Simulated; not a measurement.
## Calculated ¹⁷O NMR of the central transition for CaB₂H₁₂O₁₀

Cell: a structure deposited in the COD whose atoms were relaxed with PBE, the cell held.

Space group P2/c (No. 13); a = 8.0120, b = 6.6490, c = 8.0060 Å, β = 104.21°.

```csv
site,Wyckoff,site symmetry,x,y,z
Ca,2e,2,0.0000,0.0296,0.2500
B,4g,1,0.1838,0.7253,0.0674
H7,4g,1,0.6641,0.1678,0.6966
H11,4g,1,0.6470,0.7685,0.5852
H15,4g,1,0.9191,0.6602,0.9874
H19,4g,1,0.6352,0.6724,0.9256
H23,4g,1,0.6232,0.9070,0.9036
H27,4g,1,0.7850,0.5204,0.7580
O31,4g,1,0.2246,0.5167,0.1260
O35,4g,1,0.9956,0.7754,0.0331
O39,4g,1,0.2274,0.7481,0.8994
O43,4g,1,0.2689,0.8820,0.1908
O47,4g,1,0.4206,0.2068,0.0395
```

One atom of each set is listed.

Level of theory: DFT, PBE, plane waves and PAW, scalar-relativistic, 420 eV cutoff, Γ-centred 3×4×3 k-points, Fermi–Dirac smearing 0.02 eV.

¹⁷O has I = 5/2 and Q = -25.58 mb (Pyykkö 2018); at 16.4 T its Larmor frequency is ν₀ = 94.7 MHz. Only the quadrupole interaction is simulated: positions count from each site's isotropic chemical shift, and shift anisotropy, dipolar and J coupling are left out.

Question: Simulate the second-order pattern (static powder, Gaussian broadening 0.6 kHz) of site O35 (1 H at 0.99 Å, 1 B at 1.50 Å, angle 113°; also 2 Ca at 2.42–2.62 Å).

Answer: The calculation gives C_Q = -6.38 MHz and η = 0.77, so ν_Q = 0.958 MHz and the centre of gravity lies at -32.6 ppm (-3.09 kHz).

```tsv
offset (kHz)	height
-16.49	0
-15.39	11
-14.28	33
-13.18	35
-12.07	36
-10.97	38
-9.87	41
-8.76	43
-7.66	47
-6.55	50
-5.45	56
-4.34	63
-3.24	74
-2.13	100
-1.03	88
0.08	86
1.18	96
2.29	83
3.39	42
4.49	35
5.60	32
6.70	29
7.81	10
8.91	0
```

The entry's hydrogen positions were far off; the other atoms hardly move on relaxation.

The relaxation (8 steps) took 7.7 min of wall time (7.8 min of CPU time) and 1.1 GiB at its peak, on 1 thread of Arm Neoverse V1 (aarch64; 8 cores open to the job, memory cap 3.0 GiB, no GPU), a shared host with a load of 0.4 a core.
